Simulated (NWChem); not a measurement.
**CHF3 (trifluoromethane) at B3LYP/6-31G(d) (Cartesian functions)**

Aim: the energy change on altering one bond length of CHF3 (trifluoromethane) at B3LYP/6-31G* (Cartesian functions), from 2 runs. 

Program for the calculation: NWChem 7.3.0.

6 further runs of the same task are left out: 3 that didn't finish, 3 set aside as unsound or not needed.

**Experimental background.**

From NIST CCCBDB, for the gas: dipole moment 1.65 D.

How close the calculation comes is told below.

## 1. The molecule

CHF3: 5 atoms, total charge 0, spin state singlet. As SMILES, `FC(F)F`. The shape is that of a PBE0-D4/def2-TZVP optimisation.

Bond lengths: F1–C2 1.331 Å, C2–F3 1.331 Å, C2–F4 1.331 Å, C2–H5 1.093 Å. Angles: F1–C2–F3 108.5°, F1–C2–F4 108.5°, F3–C2–F4 108.5°, F1–C2–H5 110.4°, F3–C2–H5 110.4°, F4–C2–H5 110.4°.

## 2. Energy and forces at B3LYP/6-31G(d) (Cartesian functions)

Contents of run.py:

```python
from ase import Atoms
from ase.calculators.nwchem import NWChem

molecule = Atoms('FCFFH', positions=[
    [-0.668650, -0.329700, 1.079190],
    [0.019500, 0.056360, 0.006820],
    [1.047350, -0.773770, -0.157470],
    [-0.772570, -0.035090, -1.059420],
    [0.374370, 1.082210, 0.130870],
])

calc = NWChem(
    label='chf3',
    theory='dft',
    memory='2200 mb',
    basis='6-31G*',
    dft={'xc': 'b3lyp', 'mult': '1', 'grid': 'xfine', 'convergence': 'energy 1e-08', 'iterations': '100', 'mulliken': None},
)
molecule.calc = calc

forces = molecule.get_forces()
e = molecule.get_potential_energy()
print(f"E = {e:.6f} eV")
print("forces (eV/A):")
for s, f in zip(molecule.symbols, forces):
    print(f"{s:2s} {f[0]:10.5f} {f[1]:10.5f} {f[2]:10.5f}")
print("dipole (e A):", molecule.get_dipole_moment().round(4))
```

Run with:

```console
export ASE_NWCHEM_COMMAND="nwchem PREFIX.nwi > PREFIX.nwo"
python run.py
```

The log of the run:

```text
E = -9203.588163 eV
forces (eV/A):
F    -0.28334   -0.12521    0.46907
C     0.13611    0.39389    0.04715
F     0.45904   -0.31727   -0.06608
F    -0.32802    0.00211   -0.45591
H     0.01620    0.04649    0.00576
dipole (e A): [0.0939 0.2714 0.0328]
```

The calculator wrote chf3.nwi:

```
title "chf3"

permanent_dir chf3

scratch_dir chf3

start chf3

geometry units angstrom nocenter noautosym noautoz
  F  -6.6864999999999997e-01 -3.2969999999999999e-01 1.0791900000000001e+00
  C  1.9500000000000000e-02 5.6360000000000000e-02 6.8199999999999997e-03
  F  1.0473500000000000e+00 -7.7376999999999996e-01 -1.5747000000000000e-01
  F  -7.7256999999999998e-01 -3.5090000000000003e-02 -1.0594200000000000e+00
  H  3.7436999999999998e-01 1.0822099999999999e+00 1.3086999999999999e-01
end

memory 2200 mb

basis noprint
   * library 6-31G*
end

dft
  xc b3lyp
  mult 1
  grid xfine
  convergence energy 1e-08
  iterations 100
  mulliken
end

task dft gradient
```

chf3.nwo, shortened:

```text
[...]
      One electron energy =     -735.922283551026
[... 1 line left out ...]
    Exchange-Corr. energy =      -37.239389206551
[... 6 lines left out ...]
                       DFT Final Molecular Orbital Analysis
[... 495 lines left out ...]
          Convergence on density requested:  1.00D-05
[...]
  wavefunction    = closed shell
                         DFT ENERGY GRADIENTS
    atom               coordinates                        gradient
                 x          y          z           x          y          z
   1 F      -1.263565  -0.623043   2.039373    0.005510   0.002435  -0.009122
   2 C       0.036850   0.106505   0.012888   -0.002647  -0.007660  -0.000917
   3 F       1.979205  -1.462213  -0.297575   -0.008927   0.006170   0.001285
   4 F      -1.459946  -0.066310  -2.002014    0.006379  -0.000041   0.008866
   5 H       0.707457   2.045080   0.247308   -0.000315  -0.000904  -0.000112
[...]
```

Wall time 8.1 s (1 thread of Intel Xeon 6975P-C (Granite Rapids), shared host); peak memory 0.13 GiB.

## 3. The distorted shape: the energy at B3LYP/6-31G(d) (Cartesian functions)

Contents of sp.xyz:

```xyz
5

F     -1.094483    -1.560688     0.930334
C     -0.406333    -1.174628    -0.142036
F      0.621517    -2.004758    -0.306326
F     -1.198403    -1.266078    -1.208276
H      0.374370     1.082210     0.130870
```

Contents of sp.nw:

```
start sp
memory total 2200 mb

geometry units angstrom noautosym nocenter noautoz
  load sp.xyz
end

basis cartesian
  * library 6-31G*
end

dft
  xc b3lyp
  grid xfine
  convergence energy 1e-08
  maxiter 100
  mulliken
end

task dft energy
```

Run with:

```console
nwchem sp.nw > sp.out
```

The log of the run:

```text
[...]
          Wavefunction type:  closed shell.
          No. of atoms     :     5
          No. of electrons :    34
[...]
          Charge           :     0
          Spin multiplicity:     1
[...]
          AO basis - number of functions:    62
[...]
              XC Information
              --------------
                         B3LYP Method XC Potential
                     Hartree-Fock (Exact) Exchange  0.200
                        Slater Exchange Functional  0.800 local
                    Becke 1988 Exchange Functional  0.720 non-local
              Lee-Yang-Parr Correlation Functional  0.810
                  VWN I RPA Correlation Functional  0.190 local
[...]
 d= 0,ls=0.0,diis     1   -337.8323014747 -4.68D+02  3.76D-02  1.82D+00     0.9
[...]
 d= 0,ls=0.0,diis    11   -338.0511023408 -2.20D-10  1.63D-07  2.58D-10     8.6
         Total DFT energy =     -338.051102340767
      One electron energy =     -726.757719705814
           Coulomb energy =      295.913537505157
    Exchange-Corr. energy =      -36.981911224957
 Nuclear repulsion energy =      129.774991084847
[...]
      Total Density - Mulliken Population Analysis
     ---------------------------------------------
    Atom       Charge   Shell Charges
 -----------   ------   -------------------------------------------------------
    1 F    9     9.21   1.99  0.96  3.30  0.94  1.94  0.06
    2 C    6     5.32   1.99  0.72  1.69  0.38  0.46  0.09
    3 F    9     9.21   1.99  0.96  3.30  0.94  1.94  0.06
    4 F    9     9.21   1.99  0.96  3.30  0.94  1.94  0.06
    5 H    1     1.06   0.32  0.74
[...]
```

Wall time 9.3 s (1 thread of Intel Xeon 6975P-C (Granite Rapids), shared host); peak memory 0.13 GiB.

## 4. Results

At B3LYP/6-31G* (Cartesian functions):

| quantity | value |
| --- | --- |
| first shape: total energy | -338.22563 Eh |
| first shape: dipole moment | 1.39 D |
| first shape: HOMO energy | -10.56 eV |
| first shape: LUMO energy | 3.23 eV |
| first shape: HOMO–LUMO gap | 13.79 eV |
| first shape: largest force on an atom | 0.562 eV/Å |
| distorted shape: total energy | -338.05110 Eh |
| distorted shape: dipole moment | 0.24 D |
| distorted shape: HOMO energy | -7.67 eV |
| distorted shape: LUMO energy | -3.98 eV |
| distorted shape: HOMO–LUMO gap | 3.68 eV |
| energy change with the C2–H5 bond stretched from 1.093 to 2.404 Å | 4.749 eV |

What this shows: One bond (distorted shape) is far stretched, which a spin-restricted single reference describes badly; a broken-symmetry solution may lie lower. With the C2–H5 bond stretched from 1.093 to 2.404 Å the energy rises by 4.75 eV (110 kcal/mol). The first shape isn't relaxed at this level, so the change isn't measured from a minimum. A restricted reference can't describe the breaking bond well at this length. The largest force (first shape) is 0.56 eV/Å: the shape isn't a stationary point for this species at this level. Mulliken charges (first shape) run from -0.25 on F1 to +0.62 on C2. Experiment gives 1.65 D for the dipole moment (NIST CCCBDB), so the computed value is 0.26 D (16 %) too low. Mulliken charges (distorted shape) run from -0.21 on F1 to +0.68 on C2; they depend strongly on the basis.
